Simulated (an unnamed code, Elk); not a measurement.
## Core levels of YbPd

```
Yb Pd
1.0
     3.44700    0.00000    0.00000
     0.00000    3.44700    0.00000
     0.00000    0.00000    3.44700
Yb Pd
1 1
Cartesian
  1.7235 1.7235 1.7235
  0.0000 0.0000 0.0000
```

Atom numbers follow the list: Yb1, Pd2.

The cell is COD entry 1523885, as deposited and not checked against the literature; nothing was relaxed.

Spin polarisation is left out, and whether a magnetic state lies lower isn't shown here. Semilocal functionals without U also describe localised f shells poorly.

Computed with Elk 11.2.3 with local patches, DFT, PBE, all-electron APW+lo, Dirac cores, scalar-relativistic bands.

Settings: a Γ-centred 8×8×8 k mesh, Fermi–Dirac smearing of 0.0544 eV, R·Kmax = 8 on the mean sphere radius, lmax = 10, no spin polarisation; the unnamed code's LAPW agrees with Elk's plain run of this crystal in finding no gap (where the two part, Elk's levels and gaps are left out).

Levels are Kohn–Sham eigenvalues in eV below the Fermi level. Cores are solved by the Dirac equation on point nuclei, without Breit or QED terms; the bands are scalar-relativistic. These are initial-state values: measured binding energies are usually larger (except deep s levels of the heaviest atoms), while splittings and shifts carry over better.

Pd2 (sphere radius 2.51 bohr, 44.93 e inside): 1s 24152.4, 2s 3525.0, 2p1/2 3269.5, 2p3/2 3110.1, 3s 634.95, 3p1/2 534.14, 3p3/2 506.35, 3d3/2 327.93, 3d5/2 322.39

List the core levels of Yb1.

1s 61166.8, 2s 10355.0, 2p1/2 9875.5, 2p3/2 8828.4, 3s 2332.4, 3p1/2 2121.1, 3p3/2 1898.84, 3d3/2 1539.72, 3d5/2 1491.16, 4s 457.07, 4p1/2 371.58, 4p3/2 321.22, 4d3/2 180.75, 4d5/2 171.57.

What are the spin–orbit splittings of the core shells of Pd2?

2p 159.4 eV, 3p 27.8 eV, 3d 5.5 eV.

Shifts from these values (positive: deeper below the Fermi level) under changes of the run:

| change | Yb1 1s (eV) | Yb1 4d5/2 (eV) | Pd2 1s (eV) | Pd2 3d5/2 (eV) |
| --- | --- | --- | --- | --- |
| volume scaled by 0.96 | 0.00 | +0.02 | +0.09 | +0.10 |
| functional PBEsol | -23.66 | ? | -13.77 | +0.02 |
| volume scaled by 1.02 | 0.00 | -0.01 | -0.04 | -0.05 |
| functional LDA | ? | -0.39 | -30.86 | +0.16 |
| volume scaled by 0.98 | 0.00 | +0.01 | +0.04 | +0.05 |

Fill in "Yb1 1s (eV)" for the row "functional LDA".

-53.95.

What belongs in the row "functional PBEsol", column "Yb1 4d5/2 (eV)"?

-0.17.

Wall-clock times with 2 atoms in the input: unnamed code, 69 s, on one thread of Arm Neoverse N1 or Intel Xeon 6975P-C (Granite Rapids), where recorded. Some hosts were shared, so the times are rough. The unnamed code was a development build.
